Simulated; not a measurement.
# SnS (Fm-3m): exact exchange against the cheap answer, part 2 of 2

How far do hybrid functionals move SnS (Fm-3m) from its cheap description, and at what price?

DFT at several levels, plane waves, PAW.

**4. HSE06 form (screening 0.6 Å⁻¹)**

The input, input.yaml:

```yaml
crystal:
  lattice:
    - [0.0, 2.9, 2.9]
    - [2.9, 0.0, 2.9]
    - [2.9, 2.9, 0.0]
  atoms:
    - { symbol: Sn, position: [0.5, 0.5, 0.5] }
    - { symbol: S, position: [0.0, 0.0, 0.0] }
basis:
  ecutwfc: 420
  ecutrho_ratio: 4
kpoints:
  mp_grid: { grid: [4, 4, 4] }
hamiltonian:
  xc: { preset: hse06, exx: { coeff: 0.25, omega: 0.6 } }
scf:
  occupations: { method: gaussian, width: 0.05 }
  n_extra_bands: 9
output:
  forces: true
  stress: true
  eigenvalues: true
  populations: true
  dos: { projected: true, de: 0.02 }
  write_density: true
  write_potential: true
  elf: true
  volumetric_format: npy
```

Command:

```bash
> dft run input.yaml --threads 4 --pin off --max-ram 8192MiB --backend cpu --events-out ev --progress --plain --runs-dir out
```

Log:

```text
Warning: output.stress: scf.convergence.dr2_threshold = 1e-7 eV (the SCF's general default) is looser than the 2e-10 eV advised for a printed stress (1e-10 eV for each atom of the cell: 2). What an SCF threshold leaves in a stress goes as its square root, and in the free energy as the threshold itself, and one threshold admits the most on a small cell: of the crystals measured, under no hybrid functional and no lock of the moments, on runs that ended without the residual-converged pass, on stresses that held no estimate of that error, the worst erred by over 100 MPa in a component at 1e-7 eV an atom and by under 5 at 1e-10. Set scf.convergence.dr2_threshold to 2e-10 eV or tighter. The threshold is an SCF's pass mark: one that does not reach it within its budget of iterations ends unconverged, or closes short of it on a stop that the run arms, and scf.convergence.dr2_threshold's page says what that costs each kind of run
Warning: output.stress: scf.exx.energy_threshold = 1e-6 eV is looser than the 2e-8 eV advised for a stress under a hybrid functional (1e-8 eV for each atom of the cell: 2). Every SCF of the exchange loop can meet its threshold on dr2 while the loop round them stops early: no threshold on dr2 bounds what that leaves in the stress. Set scf.exx.energy_threshold to 2e-8 eV or tighter. The threshold is the loop's pass mark: a loop that does not reach it within its budget of cycles ends unconverged, and scf.exx.energy_threshold's page has the law
Warning: RAYON_NUM_THREADS=4 ignored (pool sized by the plan → 4); use --threads N
scf.n_extra_bands = 9 over 10 filled bands (N_el = 20.0): the run solves 19 bands
Engine: dft, aarch64-unknown-linux-gnu
Pseudopotentials: kind: paw
Pseudopotential: Sn, paw, valence charge 14, recommended cutoff 420 eV (normal), Sn.paw
Pseudopotential: S, paw, valence charge 6, recommended cutoff 420 eV (normal), S.paw
Functional definition: unnamed
  parameter a_1 = 0.25
  parameter omega_1 = 0.6/angstrom
  exchange = pbe_x + (-a_1)*pbe_x_sr(omega_1) + a_1*exact_x_sr(omega_1)
  correlation = pbe_c
Crystal: 2 atoms, lattice volume = 48.778 Å³
Basis set: ecut = 420 eV, 941 PW (Γ), exchange–correlation on 60×60×60 points (8 copies of the dense FFT grid, shifted against one another)
Bands: 19, of which v1, the nominal top of the filled ones, is band 10 counted from 1 (9 counted from 0)
Symmetry: 48 space group operations
Space group: Fm-3m (ITA 225), of the structure as read, at distance tolerance 3.7e-5 Å
k-points: 8 of 64
Non-local potential: Sn, projectors of the file, l = 0: 2, l = 1: 2, l = 2: 2, l = 3: 2
Non-local potential: S, projectors of the file, l = 0: 2, l = 1: 2, l = 2: 2
PAW form: soft (Blöchl's): semilocal exchange-correlation on the pseudo side does not see the compensation charge
PAW frozen core: Sn, regenerated for the run's functional, and the local potential with it (the file was generated under x = pbe(κ = 0.804, μ = 0.2195149727645171), c = pbe(β = 0.06672455060314922))
PAW frozen core: S, regenerated for the run's functional, and the local potential with it (the file was generated under x = pbe(κ = 0.804, μ = 0.2195149727645171), c = pbe(β = 0.06672455060314922))
PAW one-centre angular grid: Sn, 590 points (default); XC on 64 Gauss nodes
PAW one-centre angular grid: S, 110 points (default); XC on 64 Gauss nodes
Initial density: superposition of atomic densities (neutral atoms: chi_scale 0, normalization atom), corrected by the library's trained network
Initial wavefunctions: pseudopotential atomic-orbital guess
Functional: x = pbe(κ = 0.804, μ = 0.2195149727645171), c = pbe(β = 0.06672455060314922), warm-up for x = pbe(κ = 0.804, μ = 0.2195149727645171) + 0.25 (exact − pbe) at short range (hse, ω = 0.6 Å⁻¹), c = pbe(β = 0.06672455060314922)
SCF iter   1: F=—  HF=-6927.139221 eV  |F-HF|=—  |Δ(HF+E_count)|=         —  Δρ=3.33e-3  dr2=8.53e-3  ethr=1.77e-3  ⟨swp⟩=10.8  Hψ=780  notcnv=0
preconditioner: auto → none  [insulator: Δε(μ)=0.639 eV  Ē_g=21.618 eV  σ=0.050 eV  W_gap=1.00  n_scr=14 (ndim 8)  ℏωp=23.8 eV  f_vac=0.000  D(μ)=0.00/eV (n_scr^D=0)]
SCF iter   2: F=—  HF=-6927.137933 eV  |F-HF|=—  |Δ(HF+E_count)|=   1.29e-3  Δρ=1.63e-3  dr2=1.87e-3  ethr=4.26e-5  ⟨swp⟩=4.1  Hψ=335  notcnv=0  defer=4
iter 3 solved again at ethr=1.54e-7 eV; its pass at ethr=9.33e-6 eV (dr2=3.08e-5 eV) is discarded
SCF iter   3: F=-6927.137687 eV  HF=-6927.137710 eV  |F-HF|=2.30e-5  |Δ(HF+E_count)|=   2.23e-4  Δρ=3.06e-4  dr2=2.79e-5  ethr=1.54e-7  ⟨swp⟩=4.2  Hψ=611  notcnv=0  defer=1
eigensolver tolerance schedule: the retry pair's looser diagonalisation over-reported the residual by 0.11 of it (diagonalisation noise at 0.11 of the residual, at the tolerance the schedule requests for it); recorded, not acted on — ethr = c·dr2/N_el stays at c = 1.0e-1
SCF 1 stopped early in 3 iterations: F = -6927.137687 eV  dr2 = 2.79e-5
Initial density: handed on by an earlier stage of this run
Initial wavefunctions: those handed on with the density
Functional: x = pbe(κ = 0.804, μ = 0.2195149727645171) + 0.25 (exact − pbe) at short range (hse, ω = 0.6 Å⁻¹), c = pbe(β = 0.06672455060314922)
Exchange kernel: α = 0.2500, screened, ω = 0.6000 Å⁻¹, Wigner–Seitz truncation, v(0) = 125.6606 eV·Å³, q-mesh 4×4×4, nearest image of the exchange supercell L = 16.40 Å, pair-density grid 15×15×15, without the augmentation charges, whose exchange is taken in its separable form by FFT convolution over the k-point mesh (sized by the pseudopotential files, 24×24×24 at the most), smooth part of the exact exchange by density-matrix convolution
Frozen-core exchange: fock
SCF iter   1: F=—  HF=-6931.466974 eV  |F-HF|=—  |Δ(HF+E_count)|=         —  Δρ=3.80e-3  dr2=4.19e-3  ethr=1.39e-6  ⟨swp⟩=7.5  Hψ=721  notcnv=0
preconditioner: auto → none  [insulator: Δε(μ)=0.612 eV  Ē_g=22.946 eV  σ=0.050 eV  W_gap=1.00  n_scr=14 (ndim 8)  ℏωp=23.8 eV  f_vac=0.000  D(μ)=0.00/eV (n_scr^D=0)]
SCF iter   2: F=—  HF=-6931.465320 eV  |F-HF|=—  |Δ(HF+E_count)|=   1.65e-3  Δρ=1.32e-3  dr2=6.12e-4  ethr=1.39e-6  ⟨swp⟩=3.0  Hψ=306  notcnv=0
SCF iter   3: F=—  HF=-6931.466454 eV  |F-HF|=—  |Δ(HF+E_count)|=   1.13e-3  Δρ=4.37e-4  dr2=5.45e-5  ethr=1.39e-6  ⟨swp⟩=3.1  Hψ=270  notcnv=0  defer=1
SCF iter   4: F=-6931.466435 eV  HF=-6931.466435 eV  |F-HF|=7.69e-8  |Δ(HF+E_count)|=   1.90e-5  Δρ=4.61e-5  dr2=7.64e-7  ethr=2.57e-7  ⟨swp⟩=3.1  Hψ=291  notcnv=0  defer=1
SCF 2 stopped early in 4 iterations: F = -6931.466435 eV  dr2 = 7.64e-7
hybrid outer 1: dexx = +1.316e-3 eV, tail = 1.52e-5 eV
Exchange kernel: α = 0.2500, screened, ω = 0.6000 Å⁻¹, Wigner–Seitz truncation, v(0) = 125.6606 eV·Å³, q-mesh 4×4×4, nearest image of the exchange supercell L = 16.40 Å, pair-density grid 15×15×15, without the augmentation charges, whose exchange is taken in its separable form by FFT convolution over the k-point mesh (sized by the pseudopotential files, 24×24×24 at the most), smooth part of the exact exchange by density-matrix convolution
Frozen-core exchange: fock
SCF iter   1: F=—  HF=-6931.466366 eV  |F-HF|=—  |Δ(HF+E_count)|=         —  Δρ=1.78e-5  dr2=1.78e-7  ethr=3.80e-7  ⟨swp⟩=5.8  Hψ=433  notcnv=0
preconditioner: auto → none  [insulator: Δε(μ)=0.615 eV  Ē_g=22.927 eV  σ=0.050 eV  W_gap=1.00  n_scr=14 (ndim 8)  ℏωp=23.8 eV  f_vac=0.000  D(μ)=0.00/eV (n_scr^D=0)]
SCF iter   2: F=—  HF=-6931.466367 eV  |F-HF|=—  |Δ(HF+E_count)|=   2.16e-7  Δρ=1.48e-5  dr2=9.92e-8  ethr=7.20e-10  ⟨swp⟩=4.6  Hψ=383  notcnv=0
SCF iter   3: F=—  HF=-6931.466367 eV  |F-HF|=—  |Δ(HF+E_count)|=   1.46e-8  Δρ=4.75e-6  dr2=1.78e-8  ethr=3.27e-10  ⟨swp⟩=3.0  Hψ=266  notcnv=0
SCF iter   4: F=-6931.466367 eV  HF=-6931.466367 eV  |F-HF|=3.37e-9  |Δ(HF+E_count)|=   2.12e-9  Δρ=2.77e-6  dr2=9.14e-9  ethr=6.36e-11  ⟨swp⟩=2.2  Hψ=264  notcnv=0
SCF 3 converged in 4 iterations: F = -6931.466367 eV  dr2 = 9.14e-9
  Residual-converged pass: ⟨swp⟩=3.0  Hψ=255  notcnv=0  max |occ|·‖R‖ = 2.4e-6 eV (tolerance 2.4e-6 eV)  dr2=8.88e-9  dr2_onsite=2.39e-10  max |Δocc| = 1.8e-26
hybrid outer 2: dexx = +5.276e-8 eV, tail = 1.94e-8 eV, Δε = 3.26e-3 eV (about 2.34e-4 eV left of the loop's levels)
hybrid SCF converged: 2 outer / 8 inner (+3 warm-up), last move |dexx| = 5.28e-8 eV, tail = 1.94e-8 eV
Stability not checked: this state was not tested for a lower state beside it, because the functional holds exact exchange (a hybrid, or Hartree-Fock), whose exchange loop this test does not read (fock_operator; see scf.lower_state_search)
Free energy (F): -6931.466367 eV
Frozen-core exchange: fock
Harris-Foulkes:  -6931.466367 eV  (|F-HF|=3.37e-9)
Internal energy: -6931.466367 eV  (E = F + TS)
E sigma→0 (E₀):  -6931.466367 eV
Fermi energy:    8.973202 eV
--- Per-component energies (eV) ---
  E_band       = -122.964364
  E_kinetic    = 289.304395
  E_local      = -1053.500302  (includes V_loc(G=0)·N_el)
  E_nonlocal   = -4.990852
  E_hartree    = 603.141779
  E_xc         = -396.899935
  E_vxc        = -155.573336  (∫ρ·V_xc dr)
  E_exx        = -34.433907  (= α·E_x^exact, valence–valence)
  E_paw        = -4786.433216  (= ΣΔE_a)
  E_vpaw       = -335.619594  (= ΣTr[D̂ρ^β])
  E_aug_tail   = 0.000001  (compensation charges beyond the density's cutoff)
  E_ewald      = -1547.667846
  E_core_change = 0.013513  (= ΣΔE_core)
  E_smearing   = -0.000000  (= −TS)
  E_closure    = 0.000002  (closes the sum)
  Σ components = -6931.466367   (vs F -6931.466367, Δ=0.00e0)
--- Forces (eV/Å), atoms counted from 1 ---
  atom   1  Sn     0.00000000     0.00000000    -0.00000000
  atom   2  S     -0.00000000     0.00000000     0.00000000
  max |Σ_I F_I| component: 9.93e-30 eV/Å
--- Stress (GPa, compression-positive) ---
       -1.095056       0.000000       0.000000
        0.000000      -1.095056       0.000000
        0.000000       0.000000      -1.095056
  P = ⅓ Tr σ = -1.0951 GPa (-10.951 kbar)
--- Band table (eV; the first three rows and the last of 8) ---
  k-point 0: bands = ["-14.7171", "-14.7171", "-14.7130", "-14.7130", "-14.7130", "-6.4429", "3.6093", "5.7416", "5.7416", "5.7416", "13.7016", "13.7016", "13.7016", "14.7161", "14.7161", "14.7161", "16.9760", "16.9760", "17.4696"]
  k-point 1: bands = ["-14.7220", "-14.7220", "-14.7113", "-14.7043", "-14.7043", "-5.9653", "1.4805", "5.8183", "5.8183", "7.4357", "11.0425", "11.4446", "11.4446", "15.2198", "16.1350", "16.1350", "20.5147", "20.5147", "21.0981"]
  k-point 2: bands = ["-14.7275", "-14.7275", "-14.7097", "-14.6950", "-14.6950", "-5.3278", "-0.0658", "5.9499", "5.9499", "8.6654", "9.2810", "10.1623", "10.1623", "17.1512", "18.9409", "18.9409", "19.4258", "20.7697", "20.7697"]
  k-point 7: bands = ["-14.7446", "-14.7154", "-14.7054", "-14.7054", "-14.6878", "-4.9492", "1.3547", "3.2119", "3.2119", "7.4037", "10.4925", "13.2137", "13.2137", "16.5560", "16.5560", "20.3708", "21.0862", "22.0575", "23.6158"]
--- Löwdin populations: 2 sites ---
  site symbol       q [e]
     0     Sn     13.5371
     1      S      6.3903
  spilling = 0.003630 (of n_electrons = 20.000000)
```

Wall time 4.2 s (4 threads of Arm Neoverse V2, shared host); peak memory 0.64 GiB.

In short: volume 24.389 Å³/atom, pressure -1.10 GPa, mesh gap 0.62 eV.

Counts of states by energy window, in eV from the valence-band top:

```csv
from,to,total,S 3p,Sn 5p,Sn 5s
-7,-6,0.19,0.06,0.02,0.10
-6,-5,0.32,0.16,0.09,0.07
-5,-4,1.44,0.96,0.41,0.04
-4,-3,1.89,1.54,0.31,0.01
-3,-2,0.91,0.63,0.14,0.12
-2,-1,1.24,0.56,0.27,0.34
-1,0,0.22,0.06,0.08,0.04
0,1,0.01,0.00,0.00,0.00
1,2,0.68,0.17,0.36,0.06
2,3,2.10,0.33,1.38,0.05
3,4,1.58,0.25,1.05,0.01
```

Below -7 eV the file holds 1.8 more states, down to its end at -10 eV.

Axes a, b and c in the maps are those of this run's conventional cell (a, b, c = 5.800, 5.800, 5.800 Å).

Density in a lattice plane of the grid's cell (edges 5.80 and 5.80 Å, at 0.000 of the third edge), which holds Sn and S.

Ten even steps from '0' (-0.02 e/Å³) to '9' (15.07 e/Å³):
```
000000000025752000000000
000000000011211000000000
000000000000000000000000
000000000000000000000000
000000000000000000000000
000000000000000000000000
000000000000000000000000
211000000000000000000011
752000000000000000000025
983100000000000000000138
752000000000000000000025
211000000000000000000011
000000000000000000000000
000000000000000000000000
000000000000000000000000
000000000000000000000000
000000000000000000000000
000000000011211000000000
000000000025752000000000
000000000138983100000000
```
Columns run along the first of these edges and rows up along the second, over one cell in 24 and 20 even steps from the bottom left corner. Atoms in the plane (fractional): Sn at (0.00, 0.50), Sn at (0.50, 0.00), S at (0.00, 0.00), S at (0.50, 0.50).

ELF in the same plane.

Ten even steps from ' ' (0.01) to '@' (0.85):
```
::==%%@@@@**==------..      ..------==**@@@@%%==
@@@@@@@@%%++----------::..::--==------++%%@@@@@@
@@@@@@%%**--::::------------------::::--**%%@@@@
%%##**++--......::::----------::::......--++**##
====--::....  ....::--======--::....  ....::--==
------::::......--++**##%%##**++--......::::----
----------::::--**%%@@@@@@@@@@%%**--::::--------
..::----------++%%@@@@@@@@@@@@@@%%++------==--::
    ..------==**@@@@%%==::==%%@@@@**==------..  
      ------==##@@@@**..  ..**@@@@##==------    
    ..------==**@@@@%%==::==%%@@@@**==------..  
..::--==------++%%@@@@@@@@@@@@@@%%++----------::
----------::::--**%%@@@@@@@@@@%%**--::::--------
------::::......--++**##%%##**++--......::::----
====--::....  ....::--======--::....  ....::--==
%%##**++--......::::----------::::......--++**##
@@@@@@%%**--::::------------------::::--**%%@@@@
@@@@@@@@%%++------==--::..::----------++%%@@@@@@
::==%%@@@@**==------..      ..------==**@@@@%%==
  ..**@@@@##==------          ------==##@@@@**..
```
Columns run along the first of these edges and rows up along the second, over one cell in 24 and 20 even steps from the bottom left corner. Atoms in the plane (fractional): Sn at (0.00, 0.50), Sn at (0.50, 0.00), S at (0.00, 0.00), S at (0.50, 0.50).

Both are smooth fields of the valence electrons: close to the nuclei they are not physical.

Outside the cores ELF peaks at 0.86 in the shell around S, 0.8 Å from S.

**5. PBE0**

Changes to input.yaml since step 4:

```diff
@@ -14,3 +14,3 @@
 hamiltonian:
-  xc: { preset: hse06, exx: { coeff: 0.25, omega: 0.6 } }
+  xc: pbe0
 scf:
@@ -24,5 +24 @@
   dos: { projected: true, de: 0.02 }
-  write_density: true
-  write_potential: true
-  elf: true
-  volumetric_format: npy
```

Command:

```bash
> dft run input.yaml --threads 4 --pin off --max-ram 8192MiB --backend cpu --events-out ev --progress --plain --runs-dir out
```

Log (excerpt; [...] marks lines left out):

```text
Warning: output.stress: scf.convergence.dr2_threshold = 1e-7 eV (the SCF's general default) is looser than the 2e-10 eV advised for a printed stress (1e-10 eV for each atom of the cell: 2). What an SCF threshold leaves in a stress goes as its square root, and in the free energy as the [...]
Warning: output.stress: scf.exx.energy_threshold = 1e-6 eV is looser than the 2e-8 eV advised for a stress under a hybrid functional (1e-8 eV for each atom of the cell: 2). Every SCF of the exchange loop can meet its threshold on dr2 while the loop round them stops early: no threshold on [...]
Warning: RAYON_NUM_THREADS=4 ignored (pool sized by the plan → 4); use --threads N
scf.n_extra_bands = 9 over 10 filled bands (N_el = 20.0): the run solves 19 bands
[...]
[... 4 set-up lines as earlier in the session ...]
[...]
Crystal: 2 atoms, lattice volume = 48.778 Å³
Basis set: ecut = 420 eV, 941 PW (Γ), exchange–correlation on 60×60×60 points (8 copies of the dense FFT grid, shifted against one another)
[...]
hybrid outer 2: dexx = +5.185e-7 eV, tail = 1.41e-8 eV, Δε = 3.66e-3 eV (about 1.26e-4 eV left of the loop's levels)
hybrid SCF converged: 2 outer / 11 inner (+3 warm-up), last move |dexx| = 5.18e-7 eV, tail = 1.41e-8 eV
Stability not checked: this state was not tested for a lower state beside it, because the functional holds exact exchange (a hybrid, or Hartree-Fock), whose exchange loop this test does not read (fock_operator; see scf.lower_state_search)
Free energy (F): -6931.013926 eV
Frozen-core exchange: fock
[...]
E sigma→0 (E₀):  -6931.013926 eV
Fermi energy:    8.982847 eV
[...]
--- Forces (eV/Å), atoms counted from 1 ---
  atom   1  Sn     0.00000000    -0.00000000     0.00000000
  atom   2  S     -0.00000000    -0.00000000    -0.00000000
[...]
--- Stress (GPa, compression-positive) ---
       -1.624001       0.000000       0.000000
       -0.000000      -1.624001      -0.000000
        0.000000      -0.000000      -1.624001
  P = ⅓ Tr σ = -1.6240 GPa (-16.240 kbar)
--- Band table (eV; the first three rows and the last of 8) ---
  k-point 0: bands = ["-15.8923", "-15.8923", "-15.8874", "-15.8874", "-15.8874", "-7.7096", "2.8277", "4.9914", "4.9914", "4.9914", "14.4392", "14.4392", "14.4392", "15.3741", "15.3741", "15.3741", "17.7277", "17.7277", "18.0844"]
[...]
--- Löwdin populations: 2 sites ---
  site symbol       q [e]
     0     Sn     13.5058
     1      S      6.4205
  spilling = 0.003682 (of n_electrons = 20.000000)
```

It took 4 s on 4 threads of Arm Neoverse V2, shared host; peak memory 0.63 GiB.

Read off: volume 24.389 Å³/atom, pressure -1.62 GPa, mesh gap 0.97 eV.

States per cell in windows of 1 eV (zero at the valence-band top), total and by projection:

```csv
from,to,total,S 3p,Sn 5p,Sn 5s
-7,-6,0.19,0.07,0.04,0.07
-6,-5,1.23,0.79,0.35,0.06
-5,-4,1.52,1.19,0.30,0.01
-4,-3,1.31,1.10,0.16,0.04
-3,-2,0.86,0.40,0.18,0.25
-2,-1,0.83,0.35,0.19,0.22
-1,0,0.08,0.02,0.04,0.01
0,1,0.00,0.00,0.00,0.00
1,2,0.15,0.05,0.05,0.03
2,3,1.43,0.26,0.90,0.06
3,4,1.70,0.22,1.15,0.02
```

Below -7 eV the file holds 2.0 more states, down to its end at -10 eV.

**6. B3LYP**

Changes to input.yaml since step 5:

```diff
@@ -14,3 +14,3 @@
 hamiltonian:
-  xc: pbe0
+  xc: b3lyp
 scf:
```

Command:

```bash
> dft run input.yaml --threads 4 --pin off --max-ram 8192MiB --backend cpu --events-out ev --progress --plain --runs-dir out
```

Log (excerpt; [...] marks lines left out):

```text
Warning: output.stress: scf.convergence.dr2_threshold = 1e-7 eV (the SCF's general default) is looser than the 2e-10 eV advised for a printed stress (1e-10 eV for each atom of the cell: 2). What an SCF threshold leaves in a stress goes as its square root, and in the free energy as the [...]
Warning: output.stress: scf.exx.energy_threshold = 1e-6 eV is looser than the 2e-8 eV advised for a stress under a hybrid functional (1e-8 eV for each atom of the cell: 2). Every SCF of the exchange loop can meet its threshold on dr2 while the loop round them stops early: no threshold on [...]
Warning: RAYON_NUM_THREADS=4 ignored (pool sized by the plan → 4); use --threads N
scf.n_extra_bands = 9 over 10 filled bands (N_el = 20.0): the run solves 19 bands
[...]
[... 3 set-up lines as earlier in the session ...]
Functional definition: B3LYP
[...]
Crystal: 2 atoms, lattice volume = 48.778 Å³
Basis set: ecut = 420 eV, 941 PW (Γ), exchange–correlation on 60×60×60 points (8 copies of the dense FFT grid, shifted against one another)
[...]
hybrid outer 2: dexx = +1.104e-7 eV, tail = 1.63e-8 eV, Δε = 3.07e-3 eV (about 1.89e-4 eV left of the loop's levels)
hybrid SCF converged: 2 outer / 9 inner (+3 warm-up), last move |dexx| = 1.10e-7 eV, tail = 1.63e-8 eV
Stability not checked: this state was not tested for a lower state beside it, because the functional holds exact exchange (a hybrid, or Hartree-Fock), whose exchange loop this test does not read (fock_operator; see scf.lower_state_search)
Free energy (F): -6946.241593 eV
Frozen-core exchange: fock
[...]
E sigma→0 (E₀):  -6946.241593 eV
Fermi energy:    9.195920 eV
[...]
--- Forces (eV/Å), atoms counted from 1 ---
  atom   1  Sn     0.00000000    -0.00000000     0.00000000
  atom   2  S     -0.00000000     0.00000000     0.00000000
[...]
--- Stress (GPa, compression-positive) ---
        2.443890       0.000000       0.000000
        0.000000       2.443890       0.000000
        0.000000      -0.000000       2.443890
  P = ⅓ Tr σ = 2.4439 GPa (24.439 kbar)
--- Band table (eV; the first three rows and the last of 8) ---
  k-point 0: bands = ["-15.1718", "-15.1718", "-15.1671", "-15.1671", "-15.1671", "-7.0065", "3.0953", "5.4217", "5.4217", "5.4217", "14.3454", "14.3454", "14.3454", "15.6590", "15.6590", "15.6590", "17.9096", "17.9096", "18.6389"]
[...]
--- Löwdin populations: 2 sites ---
  site symbol       q [e]
     0     Sn     13.4994
     1      S      6.4354
  spilling = 0.003263 (of n_electrons = 20.000000)
```

It took 4 s on 4 threads of Arm Neoverse V2, shared host; peak memory 0.63 GiB.

This gives: volume 24.389 Å³/atom, pressure 2.44 GPa, mesh gap 0.63 eV.

The density of states, summed over windows 1 eV wide (valence-band top at zero):

```csv
from,to,total,S 3p,Sn 5p,Sn 5s
-7,-6,0.11,0.04,0.03,0.04
-6,-5,1.07,0.68,0.33,0.04
-5,-4,1.49,1.14,0.32,0.01
-4,-3,1.57,1.32,0.20,0.04
-3,-2,0.90,0.44,0.18,0.24
-2,-1,0.80,0.36,0.18,0.20
-1,0,0.08,0.02,0.04,0.01
0,1,0.00,0.00,0.00,0.00
1,2,0.25,0.08,0.10,0.04
2,3,1.73,0.29,1.16,0.06
3,4,1.65,0.22,1.14,0.01
```

Below -7 eV the file holds 2.0 more states, down to its end at -10 eV.

**7. The sweep**

What follows sums up all 2 parts.

| level | exact exchange | gap on the mesh (eV) | change of gap (eV) | pressure (GPa) | wall time | CPU time |
| --- | --- | --- | --- | --- | --- | --- |
| PBE | 0.00 | 0.61 | 0 | -0.3 | 0.31 s | 0.79 s |
| PBE0 + D4 | 0.25 | 0.97 | +0.36 | -3.8 | 4 s | 13 s |
| HSE06 form (screening 0.6 Å⁻¹) | 0.25 | 0.62 | 0 | -1.1 | 4.2 s | 13 s |
| PBE0 | 0.25 | 0.97 | +0.36 | -1.6 | 4 s | 13 s |
| B3LYP | 0.20 | 0.63 | +0.02 | 2.4 | 4 s | 13 s |

Changes count from PBE. Times are on 4 threads of Arm Neoverse V2, shared host; the hybrid runs also made densities of states.

Against 0.61 eV at PBE, the runs with exact exchange give 0.62 (HSE06 form (screening 0.6 Å⁻¹)) to 0.97 eV (PBE0 + D4). The pressure spans -3.8 to 2.4 GPa, negative where a level wants a smaller cell on this coarse mesh, whose own error is in all of them. Levels with a dispersion term owe part of their pull to it. The median run with exact exchange took 16 times the CPU time of the cheap one. Gaps are over this coarse mesh alone, and total energies of different levels can't be compared. The program warned that the SCF threshold is loose for the stress of this hybrid run.

Spin-orbit coupling is left out, though the cell holds Sn; it can move the gap.
